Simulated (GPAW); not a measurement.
# AlCo (Pm-3m) in GPAW: further runs, part 3 of 3

GPAW 26.7.0.

## Step 6: Equation of state, LDA, collinear spin, ferromagnetic start

Contents of run.py:

```python
from ase import Atoms
from ase.eos import EquationOfState
from ase.io import Trajectory
from ase.units import GPa
from gpaw import GPAW, PW

atoms = Atoms(['Co', 'Al'],
              cell=[[2.81940321, 0.0, 0.0],
                    [0.0, 2.81940321, 0.0],
                    [0.0, 0.0, 2.81940321]],
              scaled_positions=[[0.5, 0.5, 0.5],
                                [0.0, 0.0, 0.0]],
              pbc=True)
atoms.set_initial_magnetic_moments([2.0, 0.0])

traj = Trajectory('eos.traj', 'w')
volumes, energies = [], []
for x in [0.94, 0.96, 0.98, 1.0, 1.02, 1.04, 1.06]:
    a = atoms.copy()
    a.set_cell(atoms.cell * x**(1 / 3), scale_atoms=True)
    calc = GPAW(mode=PW(600),
                xc='LDA',
                kpts={'size': (9, 9, 9), 'gamma': True},
                occupations={'name': 'fermi-dirac', 'width': 0.05},
                nbands=15,
                convergence={'density': 1e-05, 'energy': 1e-05},
                maxiter=150,
                txt=f'eos-{x:.2f}.txt')
    a.calc = calc
    energies.append(a.get_potential_energy(force_consistent=True))
    volumes.append(a.get_volume())
    p = -a.get_stress()[:3].mean() / GPa
    calc.write(f'eos-{x:.2f}.gpw')
    traj.write(a)
    print(f'{x:.2f} {volumes[-1]:10.4f} A^3 {energies[-1]:14.6f} eV {p:9.3f} GPa', flush=True)

v0, e0, B = EquationOfState(volumes, energies, eos='birchmurnaghan').fit()
print(f'V0 = {v0:.4f} A^3, E0 = {e0:.6f} eV, B0 = {B / GPa:.2f} GPa')
```

Potentials or basis: the program's PAW data sets (release 1.2.1) made for this functional, pw.

Run with:

```console
OMP_NUM_THREADS=1 python run.py
```

The program printed:

```text
__  _  _
 | _ |_)|_||  |
 |__||  | ||/\| - 26.7.0

Input parameters:
  mode=PW(ecut=600.0),
  convergence={'density': 1e-05, 'energy': 1e-05},
  kpts=MonkhorstPack(size=(9, 9, 9), gamma=True),
  maxiter=150,
  nbands=15,
  occupations=Occupations(name='fermi-dirac', width=0.05),
  xc=XC(name='LDA')

Diagonalizing LCAO Hamiltonian
Converting LCAO to pw mode
   .------.
  /|      |
 * |      |
 | .-Co---.
 |/      /
 Al-----*

Atoms  # Å, Bohr magnetons
|   | symbol |        x |        y |        z |    initial magnetic moments |
|---|--------|----------|----------|----------|-----------------------------|
| 0 |     Co | 1.380924 | 1.380924 | 1.380924 | ( 0.0000,  0.0000,  2.0000) |
| 1 |     Al | 0.000000 | 0.000000 | 0.000000 | ( 0.0000,  0.0000,  0.0000) |

Unit cell  # Å
| periodic |        x |        y |        z |  lengths |    angles |
|----------|----------|----------|----------|----------|-----------|
|      yes | 2.761848 | 0.000000 | 0.000000 | 2.761848 | 90.000000 |
|      yes | 0.000000 | 2.761848 | 0.000000 | 2.761848 | 90.000000 |
|      yes | 0.000000 | 0.000000 | 2.761848 | 2.761848 | 90.000000 |

Number of symmetries: 48
Symmetry operations  # r_c * U_cc + t_c -> r_c
|    | kind |            matrix            |
|----|------|------------------------------|
|  0 |  E   |  1, 0, 0,  0, 1, 0,  0, 0, 1 |
|  1 |  σ   |  1, 0, 0,  0, 1, 0,  0, 0,-1 |
|  2 |  σ   |  1, 0, 0,  0, 0, 1,  0, 1, 0 |
|  3 |  C4  |  1, 0, 0,  0, 0, 1,  0,-1, 0 |
|  4 |  C4  |  1, 0, 0,  0, 0,-1,  0, 1, 0 |
|  5 |  σ   |  1, 0, 0,  0, 0,-1,  0,-1, 0 |
|  6 |  σ   |  1, 0, 0,  0,-1, 0,  0, 0, 1 |
|  7 |  C2  |  1, 0, 0,  0,-1, 0,  0, 0,-1 |
|  8 |  σ   |  0, 1, 0,  1, 0, 0,  0, 0, 1 |
|  9 |  C2  |  0, 1, 0,  1, 0, 0,  0, 0,-1 |
| 10 |  C3  |  0, 1, 0,  0, 0, 1,  1, 0, 0 |
| 11 |  S6  |  0, 1, 0,  0, 0, 1, -1, 0, 0 |
| 12 |  S6  |  0, 1, 0,  0, 0,-1,  1, 0, 0 |
| 13 |  C3  |  0, 1, 0,  0, 0,-1, -1, 0, 0 |
| 14 |  C4  |  0, 1, 0, -1, 0, 0,  0, 0, 1 |
| 15 |  S4  |  0, 1, 0, -1, 0, 0,  0, 0,-1 |
| 16 |  C3  |  0, 0, 1,  1, 0, 0,  0, 1, 0 |
| 17 |  S6  |  0, 0, 1,  1, 0, 0,  0,-1, 0 |
| 18 |  σ   |  0, 0, 1,  0, 1, 0,  1, 0, 0 |
| 19 |  C4  |  0, 0, 1,  0, 1, 0, -1, 0, 0 |
| 20 |  C2  |  0, 0, 1,  0,-1, 0,  1, 0, 0 |
| 21 |  S4  |  0, 0, 1,  0,-1, 0, -1, 0, 0 |
| 22 |  S6  |  0, 0, 1, -1, 0, 0,  0, 1, 0 |
| 23 |  C3  |  0, 0, 1, -1, 0, 0,  0,-1, 0 |
| 24 |  S6  |  0, 0,-1,  1, 0, 0,  0, 1, 0 |
| 25 |  C3  |  0, 0,-1,  1, 0, 0,  0,-1, 0 |
| 26 |  C4  |  0, 0,-1,  0, 1, 0,  1, 0, 0 |
| 27 |  σ   |  0, 0,-1,  0, 1, 0, -1, 0, 0 |
| 28 |  S4  |  0, 0,-1,  0,-1, 0,  1, 0, 0 |
| 29 |  C2  |  0, 0,-1,  0,-1, 0, -1, 0, 0 |
| 30 |  C3  |  0, 0,-1, -1, 0, 0,  0, 1, 0 |
| 31 |  S6  |  0, 0,-1, -1, 0, 0,  0,-1, 0 |
| 32 |  C4  |  0,-1, 0,  1, 0, 0,  0, 0, 1 |
| 33 |  S4  |  0,-1, 0,  1, 0, 0,  0, 0,-1 |
| 34 |  S6  |  0,-1, 0,  0, 0, 1,  1, 0, 0 |
| 35 |  C3  |  0,-1, 0,  0, 0, 1, -1, 0, 0 |
| 36 |  C3  |  0,-1, 0,  0, 0,-1,  1, 0, 0 |
| 37 |  S6  |  0,-1, 0,  0, 0,-1, -1, 0, 0 |
| 38 |  σ   |  0,-1, 0, -1, 0, 0,  0, 0, 1 |
| 39 |  C2  |  0,-1, 0, -1, 0, 0,  0, 0,-1 |
| 40 |  σ   | -1, 0, 0,  0, 1, 0,  0, 0, 1 |
| 41 |  C2  | -1, 0, 0,  0, 1, 0,  0, 0,-1 |
| 42 |  C2  | -1, 0, 0,  0, 0, 1,  0, 1, 0 |
| 43 |  S4  | -1, 0, 0,  0, 0, 1,  0,-1, 0 |
| 44 |  S4  | -1, 0, 0,  0, 0,-1,  0, 1, 0 |
| 45 |  C2  | -1, 0, 0,  0, 0,-1,  0,-1, 0 |
| 46 |  C2  | -1, 0, 0,  0,-1, 0,  0, 0, 1 |
| 47 |  i   | -1, 0, 0,  0,-1, 0,  0, 0,-1 |

BZ-sampling:
  Number of BZ points: 729
  Number of IBZ points: 35

  Monkhorst-Pack size: [9, 9, 9]
  Monkhorst-Pack shift: [0, 0, 0]

K-points  # in reciprocal-cell coordinates
|     |                                coordinates |     weight |
|-----|--------------------------------------------|------------|
|   0 | (  0.00000000,   0.00000000,   0.00000000) | 0.00137174 |
|   1 | (  0.11111111,   0.00000000,   0.00000000) | 0.00823045 |
|   2 | (  0.11111111,   0.11111111,   0.00000000) | 0.01646091 |
|   3 | (  0.11111111,   0.11111111,   0.11111111) | 0.01097394 |
|   4 | (  0.22222222,   0.00000000,   0.00000000) | 0.00823045 |
|   5 | (  0.22222222,   0.11111111,   0.00000000) | 0.03292181 |
|   6 | (  0.22222222,   0.11111111,   0.11111111) | 0.03292181 |
|   7 | (  0.22222222,   0.22222222,   0.00000000) | 0.01646091 |
|   8 | (  0.22222222,   0.22222222,   0.11111111) | 0.03292181 |
|   9 | (  0.22222222,   0.22222222,   0.22222222) | 0.01097394 |
| ... |                                            |            |
|  34 | (  0.44444444,   0.44444444,   0.44444444) | 0.01097394 |

Plane wave coefficients: 739
Cutoff: 600.0 eV

Spin-components: 2 (collinear spins)
Bands:           15
Projectors:      11
Spin-degeneracy: 1
Datatype:        complex128

Parallelization:
  kpt:    1
  domain: 1
  band:   1

Density:
  Valence electrons: 12.0
  Components: 2
  Grid points: [16 16 16]
  Charge: 0.0  # |e|

Potential:
  Grid points: [16 16 16]

species:
  Co:
    name:    Cobalt
    Z:       27.0
    valence: 9
    core:    18
    charge:  0.0  # [|e|]
    compensation charges:
      type: gauss
      rc: 0.32  # [Å]
      lmax: 2
    cutoffs:
      filter: 1.87  # [Å]
      core: 2.55  # [Å]
    projectors
    | kind |    occ | energy [eV] | rcut [Å] |
    |------|--------|-------------|----------|
    |   4s |  2.000 |      -5.672 |    1.005 |
    |   4p |  0.000 |      -1.387 |    1.058 |
    |   3d |  7.000 |      -8.461 |    1.005 |
    |    s |        |      21.539 |    1.005 |
    |    p |        |      25.825 |    1.058 |
    |    d |        |      18.750 |    1.005 |

    Using partial waves for Co as LCAO basis

  Al:
    name:    Aluminium
    Z:       13.0
    valence: 3
    core:    10
    charge:  0.0  # [|e|]
    compensation charges:
      type: gauss
      rc: 0.34  # [Å]
      lmax: 2
    cutoffs:
      filter: 1.91  # [Å]
      core: 2.36  # [Å]
    projectors
    | kind |    occ | energy [eV] | rcut [Å] |
    |------|--------|-------------|----------|
    |   3s |  2.000 |      -7.830 |    1.085 |
    |   3p |  1.000 |      -2.783 |    1.085 |
    |    s |        |      19.382 |    1.085 |
    |    p |        |      24.428 |    1.085 |
    |    d |        |       0.000 |    1.085 |

    Using partial waves for Al as LCAO basis

Reference energy: -44416.688011  # eV

eigensolver:
  PPCG
  Converge bands: occupied
  niter=2

density mixing:
  MSR1-Mixer
  Pratt-step length: 0.05
  Maximum mixing coefficient: 0.75
  Old densities: 10
  SVD Regularization: 0.005
  Good broyden scale: 1.0
  Trust region scale: 1.0
  Backstep threshold: 4.0
  History deletion threshold: 6.0
  Fourier metric: weight=20.0, sigma=0.015

occupation numbers:
  Fermi-Dirac:
    width: 0.0500  # eV

poisson solver:
  ecut: 4800.0  # eV

xc functional:
  name: None

convergence criteria:
- Maximum integral of absolute [dens]ity change: 1e-05 electrons / valence electron
- Maximum [total energy] change in last 3 cyles: 1e-05 eV / valence electron
- Maximum integral of absolute [eigenst]ate change: 4e-08 eV^2 / valence electron
maximum number of iterations: 150

SCF iterations
|iter     | |      energy | eigst |  dens |  magmom |
|---------|-|-------------|-------|-------|---------|
|iter:   1| |  -14.527161 | +0.66 |       |  +2.0063|
|iter:   2| |  -14.523062 | -1.78 | -0.76 |  +1.9365|
|iter:   3| |  -14.944328 | -1.81 | -0.79 |  +1.1112|
|iter:   4| |  -14.891050 | -1.62 | -0.89 |  +0.2858|
|iter:   5| |  -14.911092 | -2.87 | -1.41 |  -0.0267|
|iter:   6| |  -14.919757 | -3.52 | -1.71 |  +0.0106|
|iter:   7| |  -14.921808 | -4.00 | -2.08 |  -0.0189|
|iter:   8| |  -14.921909 | -5.40 | -2.64 |  -0.0001|
|iter:   9| |  -14.921910c| -6.95 | -3.60 |  -0.0007|
|iter:  10| |  -14.921910c| -7.97c| -4.02 |  +0.0001|
|iter:  11| |  -14.921910c| -8.18c| -4.89 |  -0.0000|
|iter:  12| |  -14.921910c| -9.22c| -5.62c|  +0.0000|

Converged in 12 steps
Energy contributions relative to reference atoms: (reference = -44416.688011)

Energy contributions:
  Kinetic:          27.296258
  Coulomb:         -20.092305
  Zero:             -0.061154
  External:          0.000000
  Xc:              -22.062911
  Entropy:          -0.003596
  Spinorbit:         0.000000
  ----------------------------
  Free energy:     -14.923708
  Extrapolated:    -14.921910

dipole moment: (-4.738468, -4.738468, -4.738468)  # |e|*Ang

Total magnetic moment: (0.000000, 0.000000, 0.000000)

Local magnetic moments
|        x |        y |        z |
|----------|----------|----------|
| 0.000000 | 0.000000 | 0.000002 |  # Co   0
| 0.000000 | 0.000000 | 0.000000 |  # Al   1

Fermi level: 11.076
Eigenvalues  # (at kpt = [0.000, 0.000, 0.000])
| band index |      eig [eV] | occ [0-1] |      eig [eV] | occ [0-1] |
|------------|---------------|-----------|---------------|-----------|
|          0 |        -0.641 |     1.000 |        -0.641 |     1.000 |
|          1 |         7.635 |     1.000 |         7.635 |     1.000 |
|          2 |         7.635 |     1.000 |         7.635 |     1.000 |
|          3 |        10.186 |     1.000 |        10.186 |     1.000 |
|          4 |        10.186 |     1.000 |        10.186 |     1.000 |
|          5 |        10.186 |     1.000 |        10.186 |     1.000 |
|          6 |        17.521 |     0.000 |        17.521 |     0.000 |
|          7 |        17.521 |     0.000 |        17.521 |     0.000 |
|          8 |        17.521 |     0.000 |        17.521 |     0.000 |
|          9 |        20.310 |     0.000 |        20.310 |     0.000 |
|         10 |        20.310 |     0.000 |        20.310 |     0.000 |
|         11 |        27.934 |     0.000 |        27.934 |     0.000 |
|         12 |        33.846 |     0.000 |        33.846 |     0.000 |
|         13 |        33.846 |     0.000 |        33.846 |     0.000 |
|         14 |        33.846 |     0.000 |        33.846 |     0.000 |

No gap
No difference between direct/indirect transitions

Stress tensor  # eV/Ang^3
|         x |         y |         z |
|-----------|-----------|-----------|
| -0.054557 | -0.000000 |  0.000000 |
| -0.000000 | -0.054557 |  0.000000 |
|  0.000000 |  0.000000 | -0.054557 |

# Writing to eos-0.94.gpw (mode='')
```

Run time: 99 s. Hardware: 1 thread of Arm Neoverse V2, shared host; peak memory 0.21 GiB.

What came out:

| Quantity | Value |
| --- | --- |
| Equilibrium volume | 10.98 Å³/atom |
| Bulk modulus | 210 GPa |
| Pressure derivative of the bulk modulus | 4.5 |

Energy against volume, from the lowest point:
```
volume (Å³/atom)  energy (meV/atom)
          10.533              12.83
          10.758               3.12
          10.982               0.00
          11.206               2.97
          11.430              11.26
          11.654              24.30
          11.878              41.62
```

## Step 7: The runs side by side

```csv
task,level,potentials or basis,U,band path,band points,pressure (GPa),moment (μB)
band structure,PBEsol+U,"PAW data sets generated in the run's folder for this functional, pw",Co d U = 4 eV,"GXMGRX,MR",100,5.9,0.62
band structure,PBEsol+U,"PAW data sets generated in the run's folder for this functional, pw",Co d U = 6 eV,"GXMGRX,MR",100,25.8,1.41
band structure,PBEsol+U,"PAW data sets generated in the run's folder for this functional, pw",Co d U = 8 eV,"GXMGRX,MR",100,32.7,1.59
equation of state,LDA,"the program's PAW data sets (release 1.2.1) made for this functional, pw",-,-,-,-,-
```

Alike in all rows: spin collinear, ferromagnetic start; cell as given; k mesh 9 × 9 × 9; cutoff (eV) 600; smearing fermi-dirac 0.05 eV.

Caveats: the U is typed as a test and isn't derived for this compound (some runs); the pressure on the cell as given is tens of GPa (some runs).

Total energies depend on the potentials used, so only differences within one code and one set of settings carry meaning.
